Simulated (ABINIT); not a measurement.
ScF3:

```xyz
4
Lattice="4.0125 0.0000 0.0000 0.0000 4.0125 0.0000 0.0000 0.0000 4.0125" Properties=species:S:1:pos:R:3 pbc="T T T"
Sc    0.0000    0.0000    0.0000
F     0.0000    0.0000    2.0062
F     0.0000    2.0062    0.0000
F     2.0062    0.0000    0.0000
```

Base run:

| Quantity | Value |
| --- | --- |
| Program | ABINIT 10.8.3 (patched build) |
| Functional | PBE |
| Potentials or basis | JTH PAW PBE v2.0 |
| Cutoff | 626 eV |
| k mesh | 6 × 6 × 6 |
| Occupations | fermi-dirac, width 0.05 eV |
| Spin | no spin polarisation |

Its results: band gap on the k mesh 6.34 eV, indirect (least direct gap 6.87 eV); pressure 3.8 GPa.

The run is repeated on the same cell with these changes: k mesh from 6 × 6 × 6 to 3 × 3 × 3. What comes out?

Band gap on the k mesh 6.48 eV, indirect (least direct gap 6.85 eV); pressure 3.8 GPa.

Caveats: some runs use coarse meshes; the atomic spheres overlap; an odd mesh through Γ misses points on the zone boundary, where band edges often lie (some runs).

Run times: of two timed runs behind this (PBE single point; inputs of 4 atoms), the shorter needed 19 s of wall time and the longer 67 s, on one thread of Arm Neoverse V2. Launch command: `abinit run.abi > log 2>&1`. The hosts were shared, so the times are rough.
